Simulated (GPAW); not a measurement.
Crystal: YTe.

```xyz
2
Lattice="0.0000 3.0400 3.0400 3.0400 0.0000 3.0400 3.0400 3.0400 0.0000" Properties=species:S:1:pos:R:3 pbc="T T T"
Te    0.0000    0.0000    0.0000
Y     3.0400    3.0400    3.0400
```

Base run:

* Program: GPAW 26.7.0
* Functional: PBEsol
* Potentials or basis: PAW data sets generated in the run's folder for this functional
* Cutoff: 450 eV
* Basis: pw
* k mesh: 6 × 6 × 6
* Occupations: fermi-dirac, width 0.05 eV
* Spin: no spin polarisation

Its results: band gap on the k mesh none (metal or under the smearing width); pressure -0.4 GPa.

Problem. The run is repeated on the same cell with these changes: functional from PBEsol to LDA; potentials or basis from PAW data sets generated in the run's folder for this functional to the program's PAW data sets (release 1.2.1) made for this functional. What comes out?

Solution. Band gap on the k mesh none (metal or under the smearing width); pressure -2.3 GPa.

Caveats: the cutoff is short for stress and forces, so pressures can be off by a GPa or more.

Not every run made on this cell is shown here.

Wall-clock times with 2 atoms in the input: LDA single point, 7.6 s; PBEsol single point, 10 s. They ran on one thread of Arm Neoverse V2. Each time covers all that its run computed. The hosts were shared with other jobs, which can slow a run.
